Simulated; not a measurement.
The system is BaZn2As2.

```
Ba As Zn
1.0
    -2.05379    2.05379    6.81097
     2.05379   -2.05379    6.81097
     2.05379    2.05379   -6.81097
Ba As Zn
1 2 2
Direct
  0.00000 0.00000 0.00000
  0.36139 0.36139 0.00000
  0.63861 0.63861 0.00000
  0.25000 0.75000 0.50000
  0.75000 0.25000 0.50000
```

The cell is a database's computed one.

- Program: an electronic-structure code
- Task: relaxation of cell and atoms
- Functional: PBEsol
- Potentials or basis: built-in PAW
- Cutoff: 420 eV (not typed: the program's choice for these potentials)
- k mesh: 9 × 9 × 9
- Occupations: fermi-dirac, width 0.05 eV
- Spin: no spin polarisation

At the start: volume 22.98 Å³/atom.

Problem. How do energy, volume and symmetry change on relaxing?

Solution. It ends after 5 steps and the volume is 22.14 Å³/atom (-3.7 %); space group I4/mmm (No. 139, to 0.05 Å).

Step by step:
```tsv
step	energy change (eV)	largest force (eV/Å)	volume (Å³)
1	0.0000	0.2063	114.92
2	-0.0302	0.1497	109.78
3	-0.0338	0.0142	110.80
4	-0.0339	0.0031	110.68
5	-0.0328	0.0029	110.68
```

Final structure:
```xyz
5
Lattice="-2.0386 2.0386 6.6577 2.0386 -2.0386 6.6577 2.0386 2.0386 -6.6577" Properties=species:S:1:pos:R:3 pbc="T T T"
Ba    0.0000    0.0000    0.0000
As    0.0000    0.0000    4.8605
As    0.0000    0.0000    8.4550
Zn    2.0386    0.0000    3.3289
Zn    0.0000    2.0386    3.3289
```

Caveat: the plane-wave basis is chosen anew once the cell has moved, so the energies of steps on either side of that aren't comparable; the PAW data sets come from PBE, with cores solved anew for the run's functional, which leaves a small shift of forces and pressure.

Cost: the PBEsol cell relaxation behind this (5 atoms in its input) took 18 s (wall time) on 2 threads of AMD EPYC 9R45 (Zen 5), with a peak memory of 0.67 GiB. Launch command: `dft run input.yaml --threads 2 --pin off --max-ram 5632MiB --backend cpu --events-out ev --progress --plain --runs-dir out`. The host was shared with other jobs. The program was a development build.
